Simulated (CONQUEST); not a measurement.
# MgO2: equation of state with PBE

The system is MgO2.

```
Mg O
1.0
     4.82861    0.00000    0.00000
     0.00000    4.82861    0.00000
     0.00000    0.00000    4.82861
Mg O
4 8
Cartesian
  0.0000 0.0000 0.0000
  2.4143 0.0000 2.4143
  0.0000 2.4143 2.4143
  2.4143 2.4143 0.0000
  0.4318 4.3968 1.9825
  2.8461 0.4318 0.4318
  4.3968 2.8461 4.3968
  1.9825 1.9825 2.8461
  2.8461 2.8461 1.9825
  0.4318 1.9825 0.4318
  1.9825 4.3968 4.3968
  4.3968 0.4318 2.8461
```

The cell is a database's computed one.

```
Program             : CONQUEST 1.3
Task                : equation of state
Functional          : PBE
Potentials or basis : PseudoDojo NC PBE, DZP, grid of 60 × 60 × 60 points
k mesh              : 6 × 6 × 6
Occupations         : fermi-dirac, width 0.05 eV
Spin                : no spin polarisation
Solver              : diagonalisation
SCF tolerance       : 1e-06
```

```yaml
Equilibrium_volume: "9.95 Å³/atom (rough: see the caveat)"
Bulk_modulus_at_fixed_shape_and_positions: 133 GPa (rough)
```

Energy against volume, from the lowest point:
```
volume (Å³/atom)  energy (meV/atom)
           8.819              65.06
           9.007              43.57
           9.194              26.99
           9.382              14.70
           9.569               6.27
           9.757               1.56
           9.945               0.00
```

All runs of the series together: 31 min on 1 thread of Intel(R) Xeon(R) Platinum 8488C (Sapphire Rapids), on a shared host.

Caveat: the minimum lies near or beyond the end of the volumes run; the DZP basis gives volumes some 2 % larger than converged bases do, and moduli off by several per cent; the cell was scaled at fixed shape and fractional positions, which overstates the stiffness of a crystal with free parameters, most of all of layers and chains; the basis of atomic orbitals isn't converged, which shifts pressures, moduli and gaps.
